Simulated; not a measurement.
# Band table of YCl

```
CELL_PARAMETERS angstrom
1.87615 1.08320 9.17500
-1.87615 1.08320 9.17500
0.00000 -2.16639 9.17500
ATOMIC_POSITIONS crystal
Y 0.21683 0.21683 0.21683
Y 0.78317 0.78317 0.78317
Cl 0.38830 0.38830 0.38830
Cl 0.61170 0.61170 0.61170
```

Atom numbers follow the list: Y1, Y2, Cl3, Cl4.

The cell is COD entry 4344519, as deposited and not checked against the literature; nothing was relaxed.

The calculation used DFT, PBE, all-electron LAPW, scalar-relativistic.

The runs use a Γ-centred 8×8×8 k mesh, Fermi–Dirac smearing of 0.03 eV, basis error target 1 meV/atom, no spin polarisation.

Path points, in fractions of the reciprocal vectors: Γ (0.000, 0.000, 0.000), T (0.500, 0.500, 0.500), H2 (0.824, 0.176, 0.500), H0 (0.500, -0.176, 0.176), L (0.500, 0.000, 0.000), S0 (0.338, -0.338, 0.000), S2 (0.662, 0.000, 0.338), F (0.500, 0.000, 0.500). Levels in eV from the Fermi level; bands 33 to 49, counted from the lowest band of the run. The gap is zero.

```
# k(1/Å) point b33 b34 b35 b36 b37 b38 b39 b40 b41 b42 b43 b44 b45 b46 b47 b48 b49
0.000 Γ -16.65 -16.45 -5.92 -4.92 -4.30 -4.30 -4.19 -4.19 -2.04 0.06 1.76 1.76 2.03 2.30 2.30 2.94 2.94
0.043 - -16.64 -16.45 -5.91 -4.93 -4.30 -4.30 -4.19 -4.19 -2.03 0.05 1.75 1.75 2.03 2.30 2.30 2.94 2.94
0.086 - -16.64 -16.45 -5.90 -4.95 -4.30 -4.30 -4.19 -4.19 -1.99 0.02 1.75 1.75 2.01 2.31 2.31 2.94 2.94
0.128 - -16.64 -16.45 -5.87 -5.00 -4.30 -4.30 -4.19 -4.19 -1.93 -0.02 1.74 1.74 1.99 2.32 2.32 2.93 2.93
0.171 - -16.64 -16.46 -5.84 -5.05 -4.29 -4.29 -4.20 -4.20 -1.87 -0.07 1.74 1.74 1.97 2.33 2.33 2.93 2.93
0.214 - -16.63 -16.46 -5.81 -5.10 -4.29 -4.29 -4.21 -4.21 -1.79 -0.13 1.73 1.73 1.95 2.34 2.34 2.93 2.93
0.257 - -16.63 -16.47 -5.78 -5.15 -4.28 -4.28 -4.21 -4.21 -1.73 -0.18 1.72 1.72 1.94 2.35 2.35 2.92 2.92
0.300 - -16.62 -16.47 -5.75 -5.19 -4.28 -4.28 -4.21 -4.21 -1.69 -0.22 1.72 1.72 1.93 2.35 2.35 2.92 2.92
0.342 T -16.62 -16.47 -5.74 -5.20 -4.28 -4.28 -4.22 -4.22 -1.67 -0.23 1.72 1.72 1.93 2.35 2.35 2.92 2.92
0.478 - -16.61 -16.46 -5.71 -5.17 -4.37 -4.31 -4.28 -4.23 -1.64 -0.18 1.55 1.74 1.97 2.29 2.42 2.75 2.98
0.614 - -16.58 -16.43 -5.64 -5.10 -4.58 -4.53 -4.33 -4.27 -1.56 -0.08 1.19 1.80 2.05 2.25 2.58 2.67 3.16
0.749 - -16.53 -16.39 -5.55 -5.12 -4.79 -4.73 -4.41 -4.34 -1.45 -0.01 0.81 1.92 2.10 2.18 2.80 2.94 3.48
0.885 - -16.47 -16.35 -5.51 -5.28 -4.98 -4.74 -4.51 -4.45 -1.27 0.00 0.48 2.11 2.12 2.13 3.02 3.51 3.95
1.021 - -16.41 -16.31 -5.56 -5.43 -5.05 -4.77 -4.61 -4.54 -1.02 0.00 0.22 2.13 2.18 2.36 3.21 4.13 4.32
1.156 - -16.35 -16.29 -5.63 -5.49 -5.08 -4.90 -4.68 -4.59 -0.73 0.01 0.05 2.17 2.30 2.61 3.37 4.38 4.61
1.292 - -16.31 -16.28 -5.63 -5.45 -5.17 -5.09 -4.69 -4.63 -0.49 -0.04 0.02 2.25 2.46 2.87 3.47 4.20 4.37
1.428 H2 -16.29 -16.29 -5.57 -5.32 -5.28 -5.28 -4.66 -4.65 -0.38 -0.03 -0.01 2.40 2.55 3.02 3.59 3.70 4.05
1.457 - -16.29 -16.29 -5.57 -5.32 -5.29 -5.28 -4.66 -4.65 -0.38 -0.02 -0.01 2.41 2.55 3.02 3.60 3.69 4.03
1.486 - -16.29 -16.29 -5.57 -5.31 -5.29 -5.29 -4.66 -4.65 -0.38 -0.02 -0.01 2.41 2.55 3.01 3.61 3.69 4.02
1.516 - -16.29 -16.29 -5.57 -5.31 -5.29 -5.29 -4.66 -4.65 -0.38 -0.02 -0.01 2.42 2.55 3.01 3.61 3.69 4.02
1.545 - -16.29 -16.29 -5.57 -5.31 -5.30 -5.29 -4.66 -4.65 -0.38 -0.02 -0.01 2.42 2.55 3.01 3.62 3.69 4.01
1.574 - -16.29 -16.29 -5.57 -5.31 -5.29 -5.29 -4.66 -4.65 -0.38 -0.02 -0.01 2.42 2.55 3.01 3.61 3.69 4.02
1.604 - -16.29 -16.29 -5.57 -5.31 -5.29 -5.29 -4.66 -4.65 -0.38 -0.02 -0.01 2.41 2.55 3.01 3.61 3.69 4.02
1.633 - -16.29 -16.29 -5.57 -5.32 -5.29 -5.28 -4.66 -4.65 -0.38 -0.02 -0.01 2.41 2.55 3.02 3.60 3.69 4.03
1.662 H0 -16.29 -16.29 -5.57 -5.32 -5.28 -5.28 -4.66 -4.65 -0.38 -0.03 -0.01 2.40 2.55 3.02 3.59 3.70 4.05
1.736 - -16.29 -16.28 -5.56 -5.37 -5.29 -5.23 -4.67 -4.63 -0.38 -0.03 0.00 2.40 2.55 2.98 3.71 3.72 3.92
1.809 - -16.30 -16.28 -5.61 -5.46 -5.22 -5.14 -4.68 -4.62 -0.39 -0.07 0.01 2.21 2.52 3.08 3.80 3.86 3.92
1.883 - -16.31 -16.28 -5.68 -5.54 -5.11 -5.05 -4.66 -4.61 -0.41 -0.11 0.01 1.94 2.50 3.31 3.76 4.04 4.09
1.957 - -16.32 -16.28 -5.75 -5.61 -5.00 -4.98 -4.63 -4.60 -0.43 -0.15 0.00 1.68 2.49 3.58 3.76 4.22 4.25
2.030 - -16.33 -16.29 -5.81 -5.67 -4.97 -4.85 -4.60 -4.57 -0.46 -0.19 -0.01 1.45 2.49 3.81 3.87 4.38 4.39
2.104 - -16.34 -16.29 -5.86 -5.71 -4.97 -4.75 -4.60 -4.51 -0.48 -0.23 -0.02 1.28 2.49 3.90 4.16 4.48 4.52
2.178 - -16.34 -16.29 -5.89 -5.74 -4.97 -4.68 -4.60 -4.47 -0.49 -0.25 -0.02 1.17 2.49 4.00 4.43 4.51 4.64
2.251 L -16.34 -16.29 -5.90 -5.75 -4.97 -4.65 -4.61 -4.45 -0.50 -0.26 -0.02 1.14 2.49 4.05 4.50 4.57 4.68
2.373 - -16.36 -16.30 -5.86 -5.70 -4.99 -4.65 -4.60 -4.44 -0.64 -0.20 0.03 1.19 2.47 3.89 4.31 4.34 4.51
2.495 - -16.39 -16.31 -5.75 -5.56 -5.06 -4.65 -4.56 -4.41 -0.89 -0.13 0.14 1.33 2.39 3.53 3.87 3.93 4.25
2.617 - -16.44 -16.33 -5.59 -5.37 -5.13 -4.66 -4.52 -4.36 -1.14 -0.09 0.31 1.53 2.26 3.14 3.47 3.49 3.92
2.738 - -16.50 -16.36 -5.53 -5.17 -5.04 -4.69 -4.46 -4.31 -1.36 -0.08 0.58 1.76 2.11 2.81 3.07 3.16 3.61
2.860 - -16.55 -16.40 -5.64 -4.93 -4.79 -4.71 -4.40 -4.26 -1.58 -0.05 0.92 1.96 1.97 2.56 2.74 2.93 3.34
2.982 - -16.60 -16.42 -5.78 -4.86 -4.56 -4.52 -4.35 -4.22 -1.79 -0.01 1.30 1.84 2.08 2.40 2.49 2.80 3.13
3.103 - -16.63 -16.44 -5.88 -4.90 -4.37 -4.32 -4.29 -4.20 -1.96 0.04 1.62 1.78 2.06 2.33 2.35 2.84 2.99
3.225 Γ -16.65 -16.45 -5.92 -4.92 -4.30 -4.30 -4.19 -4.19 -2.04 0.06 1.76 1.76 2.03 2.30 2.30 2.94 2.94
3.366 - -16.63 -16.44 -5.87 -4.89 -4.39 -4.34 -4.30 -4.20 -1.94 0.04 1.57 1.78 2.07 2.34 2.36 2.83 3.01
3.508 - -16.59 -16.41 -5.74 -4.84 -4.64 -4.60 -4.36 -4.25 -1.72 -0.02 1.18 1.87 2.13 2.34 2.52 2.90 3.15
3.649 - -16.53 -16.38 -5.58 -4.96 -4.95 -4.70 -4.46 -4.34 -1.47 -0.07 0.76 2.00 2.19 2.26 2.66 3.32 3.43
3.791 - -16.46 -16.34 -5.52 -5.20 -5.10 -4.67 -4.60 -4.46 -1.19 -0.07 0.41 2.12 2.26 2.26 2.76 3.92 3.97
3.932 - -16.39 -16.31 -5.61 -5.39 -5.05 -4.74 -4.72 -4.56 -0.90 -0.02 0.15 2.19 2.31 2.37 2.94 4.51 4.51
4.074 - -16.34 -16.29 -5.65 -5.47 -5.10 -4.89 -4.77 -4.58 -0.61 -0.01 0.02 2.28 2.35 2.55 3.25 4.41 4.64
4.215 - -16.31 -16.28 -5.60 -5.44 -5.25 -5.10 -4.71 -4.61 -0.42 -0.06 0.02 2.41 2.43 2.81 3.60 3.99 4.11
4.357 S0 -16.29 -16.29 -5.57 -5.31 -5.30 -5.29 -4.66 -4.65 -0.38 -0.02 -0.01 2.42 2.55 3.01 3.62 3.69 4.01
4.386 - -16.29 -16.29 -5.57 -5.30 -5.30 -5.29 -4.66 -4.65 -0.38 -0.02 -0.01 2.42 2.55 3.01 3.62 3.69 4.01
4.414 - -16.29 -16.29 -5.56 -5.30 -5.30 -5.29 -4.66 -4.65 -0.38 -0.02 -0.01 2.42 2.56 3.01 3.62 3.68 4.00
4.443 - -16.29 -16.29 -5.56 -5.31 -5.30 -5.29 -4.66 -4.65 -0.38 -0.02 -0.01 2.42 2.56 3.01 3.63 3.68 4.00
4.472 - -16.29 -16.29 -5.56 -5.31 -5.30 -5.29 -4.66 -4.65 -0.38 -0.02 -0.01 2.42 2.56 3.01 3.63 3.68 4.00
4.500 - -16.29 -16.29 -5.56 -5.31 -5.30 -5.29 -4.66 -4.65 -0.38 -0.02 -0.01 2.42 2.56 3.01 3.63 3.68 4.00
4.529 - -16.29 -16.29 -5.56 -5.30 -5.30 -5.29 -4.66 -4.65 -0.38 -0.02 -0.01 2.42 2.56 3.01 3.62 3.68 4.00
4.558 - -16.29 -16.29 -5.57 -5.30 -5.30 -5.29 -4.66 -4.65 -0.38 -0.02 -0.01 2.42 2.55 3.01 3.62 3.69 4.01
4.587 S2 -16.29 -16.29 -5.57 -5.31 -5.30 -5.29 -4.66 -4.65 -0.38 -0.02 -0.01 2.42 2.55 3.01 3.62 3.69 4.01
4.654 - -16.30 -16.28 -5.61 -5.40 -5.22 -5.20 -4.68 -4.65 -0.40 -0.04 0.00 2.38 2.44 3.08 3.61 3.77 4.15
4.722 - -16.31 -16.28 -5.67 -5.48 -5.12 -5.09 -4.70 -4.64 -0.42 -0.07 0.00 2.21 2.35 3.22 3.67 3.94 4.27
4.790 - -16.32 -16.28 -5.73 -5.55 -5.01 -5.00 -4.70 -4.63 -0.46 -0.09 -0.02 1.96 2.34 3.41 3.78 4.14 4.38
4.858 - -16.33 -16.28 -5.78 -5.62 -4.96 -4.91 -4.66 -4.63 -0.50 -0.10 -0.04 1.72 2.35 3.61 3.90 4.33 4.47
4.926 - -16.34 -16.29 -5.83 -5.67 -4.95 -4.81 -4.63 -4.58 -0.55 -0.12 -0.05 1.53 2.38 3.83 4.05 4.50 4.53
4.994 - -16.34 -16.29 -5.86 -5.71 -4.97 -4.73 -4.63 -4.50 -0.58 -0.13 -0.07 1.38 2.41 4.07 4.21 4.55 4.62
5.061 - -16.35 -16.29 -5.88 -5.73 -4.98 -4.68 -4.63 -4.45 -0.61 -0.14 -0.07 1.28 2.44 4.32 4.37 4.54 4.68
5.129 F -16.35 -16.29 -5.89 -5.74 -4.98 -4.66 -4.63 -4.43 -0.62 -0.15 -0.07 1.25 2.45 4.48 4.50 4.57 4.58
```

Run time: the run behind this (4 atoms in its input) took 68 s of wall time on one thread (processor not recorded). The program was a development build.
